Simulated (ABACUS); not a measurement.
The system is HgPt.

```
Hg Pt
1.0
     2.97100    0.00000    0.00000
     0.00000    2.97100    0.00000
     0.00000    0.00000    3.82500
Hg Pt
1 1
Cartesian
  0.0000 0.0000 0.0000
  1.4855 1.4855 1.9125
```

| Item | Value |
| --- | --- |
| Program | ABACUS 3.10.1 |
| Task | single point |
| Functional | PBE |
| Potentials or basis | PseudoDojo NC SR 0.4.1 PBE standard |
| Cutoff | 1143 eV |
| Density cutoff | 4572 eV |
| Basis | plane waves |
| k mesh | 9 × 9 × 7 |
| Occupations | fermi-dirac, width 0.05 eV |
| Spin | no spin polarisation |

On this cell: pressure 11.6 GPa; largest force under 0.003 eV/Å; band gap on the k mesh none (metal or under the smearing width).

The same run follows on a disturbed copy (atoms moved at random, drawn with an rms of 0.05 Å):

```
Hg Pt
1.0
     2.97100    0.00000    0.00000
     0.00000    2.97100    0.00000
     0.00000    0.00000    3.82500
Hg Pt
1 1
Direct
  0.01310 0.99052 0.00045
  0.50482 0.49035 0.52249
```

Problem. What changes?

Solution. The energy (extrapolated to zero smearing) moves by +18.3 meV/atom; pressure 12.4 GPa; largest force 0.864 eV/Å; band gap on the k mesh none (metal or under the smearing width).

Forces on the atoms (eV/Å):
```
Hg  -0.122 -0.002  0.855
Pt   0.122  0.002 -0.855
```

Stress tensor (GPa, compression positive):
```
12.36  0.00 -0.29
 0.00 12.40 -0.01
-0.29 -0.01 12.42
```

Timing: of two timed runs behind this (PBE single point; inputs of 2 atoms), the shorter needed 15 s of wall time and the longer 58 s, on 4 MPI ranks of AMD EPYC 7R43 (Zen 3). Launch command: `OMP_NUM_THREADS=1 mpirun -np 4 abacus > log`. The hosts were shared with other jobs.
